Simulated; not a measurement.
Crystal: Ge2Mo.

```xyz
3
Lattice="-1.6601 1.6601 4.0932 1.6601 -1.6601 4.0932 1.6601 1.6601 -4.0932" Properties=species:S:1:pos:R:3 pbc="T T T"
Mo    0.0000    0.0000    0.0000
Ge    0.0000    0.0000    2.7697
Ge    0.0000    0.0000    5.4167
```

The cell comes from a database or a generator and needn't be the stable form of this composition.

Base run:

| Item | Value |
| --- | --- |
| Program | unnamed code |
| Functional | PBEsol |
| Potentials or basis | built-in PAW |
| Cutoff | 420 eV |
| Density cutoff | 1680 eV |
| k mesh | 11 × 11 × 11 |
| Occupations | fermi-dirac, width 0.05 eV |
| Spin | no spin polarisation |
| Hubbard terms | Mo d U = 2 eV |

Its results: band gap on the k mesh none (metal or under the smearing width); pressure -2.7 GPa; largest force 0.061 eV/Å.

Q: After a change of settings the same cell gave: band gap on the k mesh none (metal or under the smearing width); pressure -2.3 GPa; largest force 0.335 eV/Å. Which change was it?
A. hubbard terms from Mo d U = 2 eV to Mo d U = 8 eV
B. functional from PBEsol to LDA; hubbard terms from Mo d U = 2 eV to none; hubbard projectors from ortho-atomic (the default) to none
C. hubbard terms from Mo d U = 2 eV to Mo d U = 6 eV

A: C.

Caveats: U without spin polarisation on a metal has little footing; the PAW data sets come from PBE, with cores solved anew for the run's functional, which leaves a small shift of forces and pressure; the U is typed as a test and isn't derived for this compound.

Not every run made on this cell is shown here.

Cost: 12 timed runs behind this (inputs of 3 atoms) took 6.9 s to 1.8 min of wall time each (median 32 s), on 1 to 2 threads of various AMD EPYC, Arm Neoverse and Intel Xeon processors. Of these: PBEsol single point, 6.9 s on one thread; LDA band structure, 7.8 s on 2 threads; PBEsol band structure with spin-orbit coupling, 1.8 min on 2 threads. This isn't a like-for-like benchmark. The hosts were shared, and the program was a development build.
